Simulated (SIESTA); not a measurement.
Crystal: AgI.

```xyz
2
Lattice="0.0000 3.2365 3.2365 3.2365 0.0000 3.2365 3.2365 3.2365 0.0000" Properties=species:S:1:pos:R:3 pbc="T T T"
I     4.8548    4.8548    4.8548
Ag    0.0000    0.0000    0.0000
```

Measurements of this composition are mostly on another form, of space group No. 229.

Base run:

- Program: SIESTA 5.4.2
- Functional: BLYP
- Potentials or basis: PseudoDojo 0.4 standard (PBE files)
- Basis: DZP (energy shift 0.003 Ry; two zetas on semicore shells)
- Grid cutoff: 800 Ry
- Energy shift: 0.003 Ry
- k mesh: 7 × 7 × 7
- Occupations: fermi-dirac, width 0.05 eV
- Spin: no spin polarisation

Its results: band gap on the k mesh 1.77 eV, direct; pressure 5.5 GPa.

Task: The run is repeated on the same cell with these changes: functional from BLYP to AM05; potentials or basis from PseudoDojo 0.4 standard (PBE files) to PseudoDojo 0.4 standard (PBEsol files). What comes out?

Result: Band gap on the k mesh 1.75 eV, direct; pressure 1.0 GPa.

Caveats: short orbitals over semicore shells can move pressures by several GPa; the potentials were made for another functional, which shifts forces and pressure; spin-orbit coupling is left out, which moves the levels of the heavy elements; the basis of atomic orbitals isn't converged, which shifts pressures, moduli and gaps.

Wall times with 2 atoms in the input: BLYP band structure, 17 s; AM05 band structure, 21 s. They ran on one thread of Arm Neoverse V2. Launch command of the longer: `siesta AgI.fdf > AgI.out 2>&1`. The times give a sense of scale, and aren't a controlled comparison. The hosts were shared, so the times are rough.
